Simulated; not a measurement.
# Electric field gradients in MgCu₄Sn

These are results of an electronic-structure code, DFT PBE, scalar-relativistic, plane waves, PAW, not measurements. Settings: 420 eV plane-wave cutoff, Γ-centred 10×10×10 mesh, Fermi-Dirac smearing of 0.15 eV. No spin polarisation.

Relaxed structure:
```
Mg Cu Sn
1.0
     0.00000    3.54289    3.54289
     3.54289    0.00000    3.54289
     3.54289    3.54289    0.00000
Mg Cu Sn
1 4 1
Direct
  0.75000 0.75000 0.75000
  0.37547 0.87358 0.37547
  0.37547 0.37547 0.87358
  0.37547 0.37547 0.37547
  0.87358 0.37547 0.37547
  0.00000 0.00000 0.00000
```

In a metal these results depend on the k mesh and the smearing. Spin–orbit coupling is left out, which matters for gradients at heavy nuclei.

Task: Give V_zz (10²¹ V/m²) and the asymmetry η at each distinct site.

Result:
```
       atom V_zz                 η
Mg (atom 1)  0.000  zero by symmetry
Cu (atom 2)  -5.72              0.00
Sn (atom 6)  0.000  zero by symmetry
```

Cost: 1 run of about 0.19 core-minutes, on Intel Xeon 6975P-C (Granite Rapids) (shared hosts).